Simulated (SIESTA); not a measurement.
Crystal: ZnNi.

```
CELL_PARAMETERS angstrom
2.90830 0.00000 0.00000
0.00000 2.90830 0.00000
0.00000 0.00000 2.90830
ATOMIC_POSITIONS crystal
Zn 0.50000 0.50000 0.50000
Ni 0.00000 0.00000 0.00000
```

- Program: SIESTA 5.4.2
- Task: single point
- Functional: PBE
- Potentials or basis: PseudoDojo 0.4 standard (PBE files)
- Basis: DZP (energy shift 0.003 Ry; two zetas on semicore shells)
- Grid cutoff: 800 Ry
- Energy shift: 0.003 Ry
- k mesh: 9 × 9 × 9
- Occupations: fermi-dirac, width 0.05 eV
- Spin: collinear spin, ferromagnetic start
- Starting moments: [0.0, 1.0] μB

On this cell: pressure -3.8 GPa; largest force zero by symmetry; net moment 0.11 μB per cell; site moments Zn +0.00; Ni +0.10 μB; band gap on the k mesh none (metal or under the smearing width).

The same run follows on a disturbed copy (atoms moved at random, drawn with an rms of 0.05 Å):

```
CELL_PARAMETERS angstrom
2.90830 0.00000 0.00000
0.00000 2.90830 0.00000
0.00000 0.00000 2.90830
ATOMIC_POSITIONS crystal
Zn 0.50771 0.51846 0.50057
Ni 0.01689 0.00479 0.99024
```

Q: What changes?

A: The energy (extrapolated to zero smearing) moves by +5.5 meV/atom; pressure -3.6 GPa; largest force 0.377 eV/Å; net moment 0.10 μB per cell; site moments Zn +0.00; Ni +0.10 μB; band gap on the k mesh none (metal or under the smearing width).

Forces on the atoms (eV/Å):
```
Zn   0.176 -0.265 -0.200
Ni  -0.177  0.265  0.201
```

Stress tensor (GPa, compression positive):
```
-3.52 -0.15 -0.09
-0.15 -3.64  0.19
-0.09  0.19 -3.58
```

Caveats: short orbitals over semicore shells can move pressures by several GPa; the valence orbitals were made in a potential fitted to the semicore shell under them, which widens gaps by tenths of an eV or more; the basis of atomic orbitals isn't converged, which shifts pressures, moduli and gaps.

Run times: of two timed runs behind this (PBE single point; inputs of 2 atoms), the shorter needed 4.8 min of wall time and the longer 5.9 min, on one thread of Intel Xeon at 2.5 GHz (Skylake/Cascade Lake). Launch command: `siesta ZnNi.fdf > ZnNi.out 2>&1`. The hosts were shared, so the times are rough.
